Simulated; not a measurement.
**HgF2 with a defect (F vacancy): a single-point run**

The task is a single point on HgF2 with a defect (F vacancy) that gives the gradients at the nuclei.

Computed with an electronic-structure code (DFT, PBE, plane-wave PAW, default files, scalar-relativistic, unless a step's input says otherwise).

1 further run of the same task is left out (it didn't finish).

### 1 The structure to begin with

Symmetry: F-43m, No. 216, cubic system. Conventional cell: a = 11.113 Å, b = 11.113 Å, c = 11.113 Å, α = 90.00°, β = 90.00°, γ = 90.00°. Hg (site symmetry 3m) is surrounded by 8 F at 2.41 Å. Hg (site symmetry 3m) is surrounded by 7 F at 2.41 Å. F (site symmetry 2mm) is surrounded by 4 Hg at 2.41 Å. F (site symmetry -43m) is surrounded by 4 Hg at 2.41 Å.

The input asks for a charge of +1 e on the cell.

Coordinates:

```cif
data_structure
_symmetry_space_group_name_H-M 'P 1'
_symmetry_Int_Tables_number 1
_cell_length_a 7.8579
_cell_length_b 7.8579
_cell_length_c 7.8579
_cell_angle_alpha 60.000
_cell_angle_beta 60.000
_cell_angle_gamma 60.000
_cell_volume 343.08
loop_
_atom_site_label
_atom_site_type_symbol
_atom_site_fract_x
_atom_site_fract_y
_atom_site_fract_z
_atom_site_occupancy
Hg1 Hg 0.00000 0.00000 0.00000 1
Hg2 Hg 0.00000 0.00000 0.50000 1
Hg3 Hg 0.00000 0.50000 0.00000 1
Hg4 Hg 0.00000 0.50000 0.50000 1
Hg5 Hg 0.50000 0.00000 0.00000 1
Hg6 Hg 0.50000 0.00000 0.50000 1
Hg7 Hg 0.50000 0.50000 0.00000 1
Hg8 Hg 0.50000 0.50000 0.50000 1
F1 F 0.37500 0.37500 0.87500 1
F2 F 0.37500 0.87500 0.37500 1
F3 F 0.37500 0.87500 0.87500 1
F4 F 0.87500 0.37500 0.37500 1
F5 F 0.87500 0.37500 0.87500 1
F6 F 0.87500 0.87500 0.37500 1
F7 F 0.87500 0.87500 0.87500 1
F8 F 0.12500 0.12500 0.12500 1
F9 F 0.12500 0.12500 0.62500 1
F10 F 0.12500 0.62500 0.12500 1
F11 F 0.12500 0.62500 0.62500 1
F12 F 0.62500 0.12500 0.12500 1
F13 F 0.62500 0.12500 0.62500 1
F14 F 0.62500 0.62500 0.12500 1
F15 F 0.62500 0.62500 0.62500 1
```

### 2 The calculation

input.yaml

```yaml
crystal:
  lattice:
    - [0.0, 5.556361844, 5.556361844]
    - [5.556361844, 0.0, 5.556361844]
    - [5.556361844, 5.556361844, 0.0]
  atoms:
    - { symbol: Hg, position: [0.0, 0.0, 0.0] }
    - { symbol: Hg, position: [0.0, 0.0, 0.5] }
    - { symbol: Hg, position: [0.0, 0.5, 0.0] }
    - { symbol: Hg, position: [0.0, 0.5, 0.5] }
    - { symbol: Hg, position: [0.5, 0.0, 0.0] }
    - { symbol: Hg, position: [0.5, 0.0, 0.5] }
    - { symbol: Hg, position: [0.5, 0.5, 0.0] }
    - { symbol: Hg, position: [0.5, 0.5, 0.5] }
    - { symbol: F, position: [0.375, 0.375, 0.875] }
    - { symbol: F, position: [0.375, 0.875, 0.375] }
    - { symbol: F, position: [0.375, 0.875, 0.875] }
    - { symbol: F, position: [0.875, 0.375, 0.375] }
    - { symbol: F, position: [0.875, 0.375, 0.875] }
    - { symbol: F, position: [0.875, 0.875, 0.375] }
    - { symbol: F, position: [0.875, 0.875, 0.875] }
    - { symbol: F, position: [0.125, 0.125, 0.125] }
    - { symbol: F, position: [0.125, 0.125, 0.625] }
    - { symbol: F, position: [0.125, 0.625, 0.125] }
    - { symbol: F, position: [0.125, 0.625, 0.625] }
    - { symbol: F, position: [0.625, 0.125, 0.125] }
    - { symbol: F, position: [0.625, 0.125, 0.625] }
    - { symbol: F, position: [0.625, 0.625, 0.125] }
    - { symbol: F, position: [0.625, 0.625, 0.625] }
total_charge: 1
kpoints:
  mp_grid: { grid: [3, 3, 3] }
scf:
  occupations: { method: gaussian, width: 1.0 }
  max_iter: 80
hamiltonian:
  xc: pbe
  pseudopotentials: { kind: paw }
output:
  forces: true
  stress: true
  populations: true
  efg: { quadrupole_moments_barn: { Hg: 0.387 }, contact_densities: true }
```

Started as:

```sh
$ dft run input.yaml --threads 1 --pin off --max-ram 3072MiB --backend cpu --events-out ev --progress --plain --runs-dir out
```

Q: Will this input give a usable result? If not, why, and what should change?

The program finished normally, with warnings (gradients without spin orbit). That alone doesn't make the input a sound one.

Look at the input: scf.occupations.method is gaussian; scf.occupations.width is 1.0. The width is far wider than usual, so occupations near the Fermi level are blurred and the entropy term grows.

To check: set scf.occupations.method to fermi_dirac and scf.occupations.width to 0.01.

Run times: of two timed runs behind this (inputs of 23 atoms), the shorter took 22 s of wall time and the longer 23 s, on one thread of Intel Xeon Platinum 8488C (Sapphire Rapids). The hosts were shared, and the program was a development build.
